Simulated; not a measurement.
Crystal: LaSe.

```
CELL_PARAMETERS angstrom
0.00000 3.03000 3.03000
3.03000 0.00000 3.03000
3.03000 3.03000 0.00000
ATOMIC_POSITIONS crystal
La 0.00000 0.00000 0.00000
Se 0.50000 0.50000 0.50000
```

* Program: an electronic-structure code
* Task: relaxation of cell and atoms
* Functional: LDA
* Potentials or basis: built-in PAW
* Cutoff: 420 eV (not typed: the program's choice for these potentials)
* k mesh: 8 × 8 × 8
* Occupations: fermi-dirac, width 0.05 eV
* Spin: no spin polarisation
* Hubbard terms: La f U = 7 eV

At the start: volume 27.82 Å³/atom.

Q: How do energy, volume and symmetry change on relaxing?

A: It ends after 4 steps and the volume is 27.27 Å³/atom (-2.0 %); space group Fm-3m (No. 225, to 0.05 Å).

The path:
```
step  energy change (eV)  largest force (eV/Å)  volume (Å³)
   1              0.0000                0.0000        55.64
   2             -0.0054                0.0000        54.58
   3             -0.0054                0.0000        54.54
   4             -0.0053                0.0000        54.54
```

Final structure:
```
La Se
1.0
     0.00000    3.00993    3.00993
     3.00993    0.00000    3.00993
     3.00993    3.00993    0.00000
La Se
1 1
Cartesian
  0.0000 0.0000 0.0000
  3.0099 3.0099 3.0099
```

Caveat: the magnetic or orbital state may not be the lowest; the plane-wave basis is chosen anew once the cell has moved, so the energies of steps on either side of that aren't comparable; U without spin polarisation on a metal has little footing; the PAW data sets come from PBE, with cores solved anew for the run's functional, which leaves a small shift of forces and pressure.

Cost: the LDA+U cell relaxation behind this (2 atoms in its input) took 7.1 s of wall time on 2 threads of Arm Neoverse V1, with a peak memory of 0.39 GiB. The command was `dft run input.yaml --threads 2 --pin off --max-ram 5120MiB --backend cpu --events-out ev --progress --plain --runs-dir out`. The host was shared, so the time is rough. The program was a development build.
